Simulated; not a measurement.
## TiGa3 under changes of volume

One of the cells (15.749 Å³/atom); the others are scaled copies at fixed shape and fractional positions:

```
Ga Ti
1.0
    -1.89750    1.89750    4.37400
     1.89750   -1.89750    4.37400
     1.89750    1.89750   -4.37400
Ga Ti
3 1
Cartesian
  1.8975 0.0000 2.1870
  0.0000 1.8975 2.1870
  0.0000 0.0000 4.3740
  0.0000 0.0000 0.0000
```

| Quantity | Value |
| --- | --- |
| Program | unnamed code |
| Functional | PBE |
| Potentials or basis | built-in PAW |
| Cutoff | 420 eV (not typed: the program's choice for these potentials) |
| k mesh | 10 × 10 × 10 |
| Occupations | fermi-dirac, width 0.05 eV |
| Spin | no spin polarisation |

```csv
volume (Å³/atom),energy over the lowest point (meV/atom),pressure (GPa)
14.804,27.74,8.6
15.119,?,?
15.434,4.60,3.4
15.749,0.23,1.2
16.064,0.00,-0.8
16.379,3.47,-2.6
16.694,10.24,-4.2
```

What does the run at 15.119 Å³/atom give?

Energy over the lowest point 13.58 meV/atom; pressure 5.9 GPa.

Worked out: A Birch-Murnaghan fit of order 3 (a polynomial in V^(-2/3)) to the other rows has its minimum at 15.92 Å³/atom with B0 = V·E''(V) = 100 GPa and B' = 4.6 at fixed shape and positions, which overstates the stiffness. It gives 13.58 meV/atom at 15.119 Å³/atom, against the run's 13.58, and -dE/dV = 5.8 GPa, against 5.9.

Energies are extrapolated to zero smearing.

Run times: 7 timed runs behind this (PBE single point; inputs of 4 atoms) took 5.7 to 6.2 s of wall time each (median 5.9 s), on 2 threads of Intel Xeon Platinum 8259CL (Skylake/Cascade Lake). Launch command: `dft run input.yaml --threads 2 --pin off --max-ram 5120MiB --backend cpu --events-out ev --progress --plain --runs-dir out`. The hosts were shared, and the program was a development build.
